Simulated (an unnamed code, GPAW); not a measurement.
This is a calculation of Zr2CN for GPAW 26.7.0 (ASE script). The cell comes from a database or a generator and needn't be the stable form of this composition.

Contents of run.py:

```python
from ase import Atoms
from ase.dft.bandgap import bandgap
from ase.io import write
from ase.units import Bohr, GPa
from gpaw import GPAW, PW, setup_paths
from gpaw.elf import elf_from_dft_calculation

setup_paths.insert(0, '.')

atoms = Atoms(['Zr', 'Zr', 'N', 'C'],
              cell=[[1.644982798, 0.9497312612, 5.3726182906],
                    [-1.644982798, 0.9497312612, 5.3726182906],
                    [0.0, -1.8994625224, 5.3726182906]],
              scaled_positions=[[0.25093274, 0.25093274, 0.25093274],
                                [0.74906726, 0.74906726, 0.74906726],
                                [0.5, 0.5, 0.5],
                                [0.0, 0.0, 0.0]],
              pbc=True)

calc = GPAW(mode=PW(800),
            xc='PBEsol',
            kpts={'size': (9, 9, 9), 'gamma': True},
            occupations={'name': 'fermi-dirac', 'width': 0.05},
            nbands=32,
            convergence={'density': 1e-05, 'energy': 1e-05},
            maxiter=150,
            txt='gpaw.txt')
atoms.calc = calc
energy = atoms.get_potential_energy()
forces = atoms.get_forces()
stress = atoms.get_stress()
calc.write('gs.gpw')
write('result.traj', atoms)
print(f'Energy: {energy:.6f} eV')
print('Forces (eV/A):')
print(forces.round(4))
print('Stress (GPa):', (stress / GPa).round(3))
print('Fermi level:', round(calc.get_fermi_level(), 4), 'eV')
print(f'Gap: {bandgap(calc)[0]:.4f} eV, direct: {bandgap(calc, direct=True)[0]:.4f} eV')

# fields on the real-space grid
write('density.cube', atoms, data=calc.get_pseudo_density() * Bohr**3)
write('potential.cube', atoms, data=calc.get_electrostatic_potential())
write('elf.cube', atoms, data=elf_from_dft_calculation(calc).data)
```

Potentials or basis: PAW data sets generated in the run's folder for this functional, pw.

Launch:

```console
$ gpaw-setup -f PBEsol C N Zr
$ OMP_NUM_THREADS=1 python run.py
```

**Question.** Set up the same calculation for the unnamed code. Potentials or basis there: all-electron LAPW, scalar-relativistic.

**Answer.** As run (cutoffs and basis follow the program's own potentials, and thresholds, step limits or extra output files can differ):

The input input.yaml:

```yaml
crystal:
  lattice:
    - [1.644982798, 0.9497312612, 5.3726182906]
    - [-1.644982798, 0.9497312612, 5.3726182906]
    - [0.0, -1.8994625224, 5.3726182906]
  atoms:
    - { symbol: Zr, position: [0.25093274, 0.25093274, 0.25093274] }
    - { symbol: Zr, position: [0.74906726, 0.74906726, 0.74906726] }
    - { symbol: "N", position: [0.5, 0.5, 0.5] }
    - { symbol: C, position: [0.0, 0.0, 0.0] }
kpoints:
  mp_grid: { grid: [9, 9, 9] }
scf:
  occupations: { method: fermi_dirac, width: 0.05 }
hamiltonian:
  xc: pbesol
  pseudopotentials: { kind: all_electron, lapw: { basis_error: 0.001 } }
output:
  forces: true
  stress: true
  eigenvalues: true
  populations: true
```

Potentials or basis: all-electron LAPW, scalar-relativistic.

Run with:

```sh
$ dft run input.yaml --threads 2 --pin off --max-ram 8192MiB --backend cpu --events-out ev --progress --plain --runs-dir out
```

Both were run:

|  | GPAW | unnamed code |
| --- | --- | --- |
| Pressure | -7.2 GPa | -5.8 GPa |
| Largest force | 0.099 eV/Å | 0.088 eV/Å |

Where the unnamed code's input types no cutoff or centring, it takes its own default and a Γ-centred mesh.

Pressure is positive in compression.

Wall times with 4 atoms in the input: PBEsol single point in the unnamed code, 30 s on 2 threads of Arm Neoverse V2. The hosts were shared with other jobs. The unnamed code was a development build.
